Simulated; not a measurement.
Runs of the program on SiO2. The structure is trigonal, space group P3_121 (No. 152). Conventional cell: a = 4.915 Å, b = 4.915 Å, c = 5.431 Å, α = 90.00°, β = 90.00°, γ = 120.00°. Around Si (site symmetry 2) lie 4 O at 1.61 to 1.62 Å. Around O (site symmetry 1) lie 2 Si at 1.61 to 1.62 Å. The cell comes from a database or a generator and needn't be the stable form of this composition.

```csv
task,level,cell,points for each segment of the path,gap on the mesh (eV),pressure (GPa),relaxed volume (Å³/atom),largest force (eV/Å)
band structure,LDA,as given,10,(b),-2.0,-,(c)
relaxation of cell and atoms,PBE,relaxed,-,(a),0.0,13.36,-
band structure,PBE,as given,10,5.95,5.5,-,0.28
relaxation of cell and atoms,LDA,relaxed,-,5.82,0.0,12.24,-
```

Alike in all rows: potentials or basis built-in PAW; no spin polarisation; k mesh 6 × 6 × 5; cutoff (eV) 420; smearing fermi-dirac 0.05 eV.

**Question.** Estimate the missing entries.

**Answer.** (a) 5.68; (b) 5.71; (c) 0.06.

Caveats: the PAW data sets come from PBE, with cores solved anew for the run's functional, which leaves a small shift of forces and pressure (some runs); odd divisions of the mesh miss points on the zone boundary, where band edges often lie, so the gap on the mesh can be too wide (some runs); the plane-wave basis is chosen anew once the cell has moved, so the energies of steps on either side of that aren't comparable (some runs).

A k mesh can miss the band edges.

Wall times with 9 atoms in the input: PBE cell relaxation, 13 s; LDA band structure, 18 s; PBE band structure, 22 s; LDA cell relaxation, 37 s. They ran on 4 threads of various Arm Neoverse and Intel Xeon processors. The times give a sense of scale, and aren't a controlled comparison. The hosts were shared with other jobs. The program was a development build.
